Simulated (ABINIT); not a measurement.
# CeO2 (Fm-3m) in ABINIT: equation of state with LDA

Aim: the equation of state of CeO2 with LDA.

Everything below comes from runs of ABINIT 10.8.3 (patched build). Logs are shortened: lines on timing, memory, paths and dates and some standing lists are left out, and cuts for length are marked. The log counts tension as positive stress, the text compression.

**Measured values to compare with.**

“Atomistic and experimental study on thermal conductivity of bulk and porous cerium dioxide”, 2019, pmc:6474893 quotes, for a bulk crystal of CeO2 at 300 K: bulk modulus 204 GPa.

How close the calculation comes is told below.

## Step 1: The crystal as given

It takes space group Fm-3m (No. 225, cubic). The conventional cell has a = 5.407 Å, b = 5.407 Å, c = 5.407 Å, α = 90.00°, β = 90.00°, γ = 90.00°. Around Ce (site symmetry m-3m) lie 8 O at 2.34 Å. Around O (site symmetry -43m) lie 4 Ce at 2.34 Å.

## Step 2: Equation of state, LDA, collinear spin, ferromagnetic start

run.abi

```
ndtset 7
scalecart1 3*0.9795861087
scalecart2 3*0.9864848297
scalecart3 3*0.9932883884
scalecart4 3*1.0000000000
scalecart5 3*1.0066227096
scalecart6 3*1.0131594038
scalecart7 3*1.0196128224

pp_dirpath "./"
pseudos "Ce.LDA_PW-JTH.xml, O.LDA_PW-JTH.xml"

acell 3*1.0 Angstrom
rprim
     0.0000000000     2.7036500000     2.7036500000
     2.7036500000     0.0000000000     2.7036500000
     2.7036500000     2.7036500000     0.0000000000
ntypat 2
znucl 58 8
natom 3
typat 1 2 2
xred
     0.0000000000     0.0000000000     0.0000000000
     0.7500000000     0.7500000000     0.7500000000
     0.2500000000     0.2500000000     0.2500000000

ecut 23.0
pawecutdg 45.0

kptopt 1
ngkpt 9 9 9
nshiftk 1
shiftk 0.0 0.0 0.0

ixc 7

nband 20
occopt 3
tsmear 0.00183747

nsppol 2
spinat
     0.0000000000     0.0000000000     1.0000000000
     0.0000000000     0.0000000000     0.0000000000
     0.0000000000     0.0000000000     0.0000000000

nstep 100
tolvrs 1.0e-9

iomode 3
prtwf 0
prtden 0
prteig 0
prtebands 0
enunit 1
```

Potentials or basis: JTH PAW LDA v2.0.

The run is started by

```console
> mpirun --bind-to none -np 4 abinit run.abi > log 2>&1
```

run.abo:

```text
.Version 10.8.3 of ABINIT
 DATASET    1 : space group Fm -3 m (#225); Bravais cF (face-center cubic)
================================================================================
 Values of the parameters that define the memory need for DATASET  1.
     intxc =       0    ionmov =       0      iscf =      17    lmnmax =      32
     lnmax =       8     mgfft =      32  mpssoang =       4    mqgrid =    3001
     natom =       3  nloc_mem =       2    nspden =       2   nspinor =       1
    nsppol =       2      nsym =      48    n1xccc =       1    ntypat =       2
    occopt =       3   xclevel =       1
       mpw =        1337          nfft =       32768          nkpt =          35
Pmy_natom=         1
 PAW method is used; the additional fine FFT grid is defined by:
   mgfftf=        45    nfftf =     91125
================================================================================
================================================================================
[... 77 lines left out ...]
================================================================================
 Values of the parameters that define the memory need for DATASET  7.
     intxc =       0    ionmov =       0      iscf =      17    lmnmax =      32
     lnmax =       8     mgfft =      32  mpssoang =       4    mqgrid =    3001
     natom =       3  nloc_mem =       2    nspden =       2   nspinor =       1
    nsppol =       2      nsym =      48    n1xccc =       1    ntypat =       2
    occopt =       3   xclevel =       1
       mpw =        1504          nfft =       32768          nkpt =          35
Pmy_natom=         1
 PAW method is used; the additional fine FFT grid is defined by:
   mgfftf=        48    nfftf =    110592
================================================================================
================================================================================

--------------------------------------------------------------------------------
------------- Echo of variables that govern the present computation ------------
--------------------------------------------------------------------------------
 -outvars: echo values of preprocessed input variables --------
            acell      1.8897261259E+00  1.8897261259E+00  1.8897261259E+00 Bohr
              amu      1.40115000E+02  1.59994000E+01
             ecut      2.30000000E+01 Hartree
           enunit           1
              ixc           7
           jdtset        1    2    3    4    5    6    7
         kptrlatt        9    0    0      0    9    0      0    0    9
          kptrlen1     6.37014711E+01
          kptrlen2     6.41500878E+01
          kptrlen3     6.45925162E+01
          kptrlen4     6.50289653E+01
          kptrlen5     6.54596333E+01
          kptrlen6     6.58847077E+01
          kptrlen7     6.63043669E+01
            natom           3
            nband          20
           ndtset           7
            ngfft          32      32      32
          ngfftdg1         45      45      45
          ngfftdg2         45      45      45
[... 142 lines left out ...]
- pspini: atom type   1  psp file is ./Ce.LDA_PW-JTH.xml
 Pseudopotential format is: paw10
 basis_size (lnmax)=  8 (lmn_size= 32), orbitals=   0   0   1   1   2   2   3   3
 Spheres core radius: rc_sph= 2.50512432
 Shapefunction is SIN type: shapef(r)=[sin(pi*r/rshp)/(pi*r/rshp)]**2
 Radius for shape functions =  2.20460234
 Compensation charge density is not taken into account in XC energy/potential

- pspini: atom type   2  psp file is ./O.LDA_PW-JTH.xml
 Pseudopotential format is: paw10
 basis_size (lnmax)=  4 (lmn_size=  8), orbitals=   0   0   1   1
 Spheres core radius: rc_sph= 1.41465230
 Shapefunction is SIN type: shapef(r)=[sin(pi*r/rshp)/(pi*r/rshp)]**2
 Radius for shape functions =  1.20231231
 Compensation charge density is not taken into account in XC energy/potential

   8.73239061E+02                                ecore*ucvol(ha*bohr**3)
--------------------------------------------------------------------------------

================================================================================

--- !BeginCycle
iteration_state: {dtset: 1, }
solver: {iscf: 17, nstep: 100, nline: 4, wfoptalg: 10, }
tolerances: {tolvrs: 1.00E-09, }
...
[... 1579 lines left out ...]
-Cartesian components of stress tensor (GPa)         [Pressure= -1.1991E+01 GPa]
- sigma(1 1)=  1.19910928E+01  sigma(3 2)=  0.00000000E+00
- sigma(2 2)=  1.19910928E+01  sigma(3 1)=  0.00000000E+00
- sigma(3 3)=  1.19910928E+01  sigma(2 1)=  0.00000000E+00

== END DATASET(S) ==============================================================
================================================================================

 -outvars: echo values of variables after computation  --------
            acell      1.8897261259E+00  1.8897261259E+00  1.8897261259E+00 Bohr
           etotal1    -7.2012969479E+01
           etotal2    -7.2014684274E+01
           etotal3    -7.2015511948E+01
           etotal4    -7.2015544770E+01
           etotal5    -7.2014865944E+01
           etotal6    -7.2013549126E+01
           etotal7    -7.2011667807E+01
            fcart1    -0.0000000000E+00 -0.0000000000E+00 -0.0000000000E+00
                      -0.0000000000E+00 -0.0000000000E+00 -0.0000000000E+00
                      -0.0000000000E+00 -0.0000000000E+00 -0.0000000000E+00
            fcart2     1.0434446742E-31 -0.0000000000E+00 -1.0434446742E-31
                      -2.0868893484E-31 -0.0000000000E+00  2.0868893484E-31
                       1.0434446742E-31 -0.0000000000E+00 -1.0434446742E-31
            fcart3     1.7271626142E-31 -1.0362975685E-31 -3.4543252284E-32
                      -3.4543252284E-32 -3.1088927055E-31  1.7271626142E-31
                      -1.3817300913E-31  4.1451902740E-31 -1.3817300913E-31
            fcart4     2.0586846835E-31 -1.3724564556E-31  6.8622822782E-32
[... 52 lines left out ...]
           xangst3     0.0000000000E+00  0.0000000000E+00  0.0000000000E+00
                       4.0282562269E+00  4.0282562269E+00  4.0282562269E+00
                       1.3427520756E+00  1.3427520756E+00  1.3427520756E+00
           xangst4     0.0000000000E+00  0.0000000000E+00  0.0000000000E+00
                       4.0554750000E+00  4.0554750000E+00  4.0554750000E+00
                       1.3518250000E+00  1.3518250000E+00  1.3518250000E+00
           xangst5     0.0000000000E+00  0.0000000000E+00  0.0000000000E+00
                       4.0823332332E+00  4.0823332332E+00  4.0823332332E+00
                       1.3607777444E+00  1.3607777444E+00  1.3607777444E+00
           xangst6     0.0000000000E+00  0.0000000000E+00  0.0000000000E+00
                       4.1088426331E+00  4.1088426331E+00  4.1088426331E+00
                       1.3696142110E+00  1.3696142110E+00  1.3696142110E+00
           xangst7     0.0000000000E+00  0.0000000000E+00  0.0000000000E+00
                       4.1350143109E+00  4.1350143109E+00  4.1350143109E+00
                       1.3783381036E+00  1.3783381036E+00  1.3783381036E+00
             xred      0.0000000000E+00  0.0000000000E+00  0.0000000000E+00
                       7.5000000000E-01  7.5000000000E-01  7.5000000000E-01
                       2.5000000000E-01  2.5000000000E-01  2.5000000000E-01
 Calculation completed.
```

It took 5.6 min on 4 MPI ranks of Arm Neoverse V2, shared host; peak memory 0.72 GiB.

What came out:

```yaml
Equilibrium_volume: 13.05 Å³/atom
Bulk_modulus: 204 GPa
Pressure_derivative_of_the_bulk_modulus: 4.5
```

Energy against volume, from the lowest point:
| volume (Å³/atom) | energy (meV/atom) |
| --- | --- |
| 12.385 | 23.36 |
| 12.648 | 7.81 |
| 12.912 | 0.30 |
| 13.175 | 0.00 |
| 13.439 | 6.16 |
| 13.702 | 18.10 |
| 13.966 | 35.17 |

Caveat: pressures at fixed basis lie under the slope of the energies; the magnetic or orbital state may not be the lowest; without U or exact exchange the f levels are misplaced, which can shift volumes. The state reached can hang on the start; a lower one may exist.

## Step 3: Against experiment

Step 2. Against the measured bulk modulus of CeO2, 204 GPa (300 K; quoted in “Atomistic and experimental study on thermal conductivity of bulk and porous cerium dioxide”, 2019, pmc:6474893), the calculated 204 GPa is off by +0.1 %. The fit is for a static lattice scaled at fixed shape and fixed fractional positions. The cell as given is a measured one (13.18 Å³/atom); LDA puts the equilibrium volume -0.9 % from it, thermal expansion not counted.
